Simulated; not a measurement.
# YNi2B2C (I4/mmm): equation of state

An exercise on one series of results from a longer session: the logs are not shown, and one member is left open.

Method: DFT PBE, scalar-relativistic, plane waves, PAW.

2 further runs of the same task are left out: 2 that didn't finish. Runs told in other sessions of the task aren't counted.

### The system as given

Symmetry: I4/mmm, No. 139, tetragonal system. Conventional cell: a = 3.542 Å, b = 3.542 Å, c = 10.417 Å, α = 90.00°, β = 90.00°, γ = 90.00°. Around B (site symmetry 4mm) lie 1 C at 1.50 Å and 4 Ni at 2.09 Å. C (site symmetry 4/mmm) is surrounded by 2 B at 1.50 Å. Ni (site symmetry -4m2) has 4 B at 2.09 Å in its first shell of neighbours. Y (site symmetry 4/mmm) has 4 C at 2.50 Å in its first shell of neighbours.

Coordinates:

```cif
data_structure
_symmetry_space_group_name_H-M 'I4/mmm'
_symmetry_Int_Tables_number 139
_cell_length_a 3.5421
_cell_length_b 3.5421
_cell_length_c 10.4165
_cell_angle_alpha 90.000
_cell_angle_beta 90.000
_cell_angle_gamma 90.000
_cell_volume 130.69
loop_
_atom_site_label
_atom_site_type_symbol
_atom_site_symmetry_multiplicity
_atom_site_Wyckoff_symbol
_atom_site_fract_x
_atom_site_fract_y
_atom_site_fract_z
_atom_site_occupancy
B1 B 4 e 0.00000 0.00000 0.14360 1
C1 C 2 a 0.00000 0.00000 0.00000 1
Ni1 Ni 4 d 0.00000 0.50000 0.25000 1
Y1 Y 2 b 0.50000 0.50000 0.00000 1
```

An earlier run at PBE left this cell at 10.891 Å³/atom and 0.00 GPa (12×12×12 mesh).

Volume factors to run: 0.980, 1.020, 0.960, 1.040, 1.070, 1.100, 0.945.

The first run:

Contents of input.yaml:

```yaml
crystal:
  lattice:
    - [-1.7591484372, 1.7591484372, 5.1732970614]
    - [1.7591484372, -1.7591484372, 5.1732970614]
    - [1.7591484372, 1.7591484372, -5.1732970614]
  atoms:
    - { symbol: B, position: [0.1436042696, 0.1436042696, 0.0] }
    - { symbol: B, position: [0.8563957304, 0.8563957304, 0.0] }
    - { symbol: C, position: [0.0, 0.0, 0.0] }
    - { symbol: Ni, position: [0.75, 0.25, 0.5], spin: 0.05 }
    - { symbol: Ni, position: [0.25, 0.75, 0.5], spin: 0.05 }
    - { symbol: "Y", position: [0.5, 0.5, 0.0] }
basis:
  ecutwfc: 420
  ecutrho_ratio: 4
kpoints:
  mp_grid: { grid: [12, 12, 12] }
hamiltonian:
  xc: pbe
scf:
  occupations: { method: gaussian, width: 0.05 }
output:
  forces: true
  stress: true
  eigenvalues: true
  populations: true
magnetization:
  spin_polarized: true
relax:
  f_tol: 0.01
  max_steps: 40
  cell: { stress_tol: 0.1, fix: [volume] }
```

Started as:

```console
dft run input.yaml --threads 4 --pin off --max-ram 7168MiB --backend cpu --events-out ev --progress --plain --runs-dir out
```

Steps of the session up to this table: Volume × 0.980; Scaling the volume by 1.020; Volume × 0.960; Volume × 1.040; At 1.070 of the relaxed volume; Scaling the volume by 1.100; Volume × 0.945.

One of the session's tables, all rows but one given; the rest of the session is left out.

It belongs to the step «Energy and pressure against volume». 

| volume (Å³/atom) | energy (meV/atom) | pressure (GPa) |
| --- | --- | --- |
| 10.292 | 20.95 | 11.78 |
| 10.455 | 10.78 | 8.23 |
| 10.673 | 2.59 | 3.90 |
| 10.891 | 0.00 | 0.00 |
| 11.108 | 2.42 | -3.48 |
| 11.326 | 9.35 | -6.62 |
| 11.653 | ? | ? |
| 11.980 | 52.67 | -14.18 |

**Question.** Estimate the row for volume (Å³/atom) = 11.653.

Worked estimate for «energy (meV/atom)». A straight line through the neighbours (11.326, 9.35) and (11.980, 52.67) gives 9.35 + (52.67 − 9.35) × (11.653 − 11.326) / (11.980 − 11.326) = 31.01; a parabola fitted to 3 rows on both sides gives 26.79.

**Answer.** energy (meV/atom): 27.17; pressure (GPa): -10.72. In «energy (meV/atom)» the line misses by +3.84 and the parabola by -0.38.

Caveats from the session: Warnings in the runs' records: seeded moment not kept, stability check not made.

Time and hardware: 8 of the runs behind this (inputs of 6 atoms) needed 35 to 52 s of wall time each (median 39 s), on 4 threads of Intel Xeon Platinum 8488C (Sapphire Rapids). The hosts were shared, and the program was a development build.
